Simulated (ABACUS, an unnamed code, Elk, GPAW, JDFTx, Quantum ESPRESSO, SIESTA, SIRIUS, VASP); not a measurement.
BAs: 10 runs at one level of theory

```
CELL_PARAMETERS angstrom
0.00000 2.38850 2.38850
2.38850 0.00000 2.38850
2.38850 2.38850 0.00000
ATOMIC_POSITIONS crystal
As 0.75000 0.75000 0.75000
B 0.00000 0.00000 0.00000
```

Alike in all runs: task equation of state; functional PBE; k mesh 10 × 10 × 10; occupations fermi-dirac, width 0.05 eV; no spin polarisation; no spin-orbit coupling.

```csv
program and potentials,plane-wave cutoff (eV),notes,equilibrium volume (Å³/atom),bulk modulus (GPa)
"SIRIUS, all-electron FP-LAPW, apw+lo standard",-,-,13.90,131.9
"JDFTx, PseudoDojo-SR-PBE-0.5-standard",1143,-,13.90,131.2
"SIESTA, files PseudoDojo sr-pbe-0.4.1-standard, DZP (energy shift 0.003 Ry; two zetas on semicore shells)",-,atomic basis,14.15,115.4
"unnamed code, unnamed-code PAW (earlier soft set)",420,-,13.90,131.4
"Elk, all-electron APW+lo, large basis",-,-,13.90,131.4
"GPAW, GPAW PAW data sets (gpaw-data 1.2.1)",800,-,13.96,132.3
"unnamed code, all-electron LAPW, scalar-relativistic",-,-,13.90,131.4
"VASP, PBE PAW files As, B, 520 eV",520,-,13.97,132.0
"Quantum ESPRESSO, SSSP 1.3 efficiency PBE",748,-,13.97,132.0
"ABACUS, PseudoDojo NC SR 0.4.1 PBE standard, plane waves",1143,-,13.90,131.3
```

The equilibrium volume spans 13.90 (unnamed code, all-electron LAPW, scalar-relativistic) to 14.15 Å³/atom (SIESTA, files PseudoDojo sr-pbe-0.4.1-standard, DZP (energy shift 0.003 Ry; two zetas on semicore shells)), with all-electron results at 13.90. The bulk modulus spans 115.4 (SIESTA, files PseudoDojo sr-pbe-0.4.1-standard, DZP (energy shift 0.003 Ry; two zetas on semicore shells)) to 132.3 GPa (GPAW, GPAW PAW data sets (gpaw-data 1.2.1)), with all-electron results at 131.4 to 131.9. The bulk modulus of SIESTA, files PseudoDojo sr-pbe-0.4.1-standard, DZP (energy shift 0.003 Ry; two zetas on semicore shells) lies far from the others; the cause wasn't traced. Rows in atomic bases carry the error of their basis and grid, which can be large.

Differences between rows come from potentials, basis sets and numerical settings, since the functional is the same but for its coding. Runs on potential files found faulty are left out.

Timing: PBE equation of state in the unnamed code (2 runs), 10 to 71 s each on one thread. Each time covers all that its run computed. The hosts were shared with other jobs. The unnamed code was a development build. The version of Quantum ESPRESSO was 7.5.
